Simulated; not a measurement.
**SiO₂, one structure, two calculations**

Cell: a COD entry whose atoms were relaxed with PBE, the cell held.

Space group P3_121 (No. 152); a = 4.7750, c = 5.3046 Å, γ = 120.00°.

```
site  Wyckoff  site symmetry       x       y       z
  Si       3b            .2.  0.4551  0.0000  0.8333
   O       6c              1  0.4031  0.2910  0.7335
```

One atom of each set is listed.

First run. Level of theory: DFT, PBE, plane waves and PAW, scalar-relativistic, 420 eV cutoff, Γ-centred 7×7×6 k-points, Fermi–Dirac smearing 0.02 eV.

| site | V_zz (10²¹ V/m²) | η |
| --- | --- | --- |
| Si | -0.57 | 0.59 |
| O | 8.73 | 0.34 |

Second run. The same atoms and settings, except that the functional is PBEsol.

(1) What does the second run give?

## Answers

(1) 

```csv
site,V_zz,η,change of V_zz
Si,-0.57,0.56,0.00
O,8.53,0.34,-0.20
```

The largest change of V_zz is on O, from 8.73 to 8.53. In per cent, |V_zz| changes by -1 on Si, -2 on O (all sites that start above 0.5).

The cell is 7 % smaller than that of α-quartz at ambient conditions, so the entry probably stands for a crystal under pressure.
For the first run: At this cell the PBE pressure is 6 GPa, so with PBE the cell would grow if it were relaxed.

Of two timed runs behind this (inputs of 9 atoms), the shorter needed 3.4 s of wall time and the longer 13 s, on 4 threads of Intel Xeon Platinum 8488C (Sapphire Rapids). Launch command: `dft run input.yaml --threads 4 --pin off --max-ram 8192MiB --backend cpu --events-out ev --progress --plain --runs-dir out`. The hosts were shared, and the program was a development build.
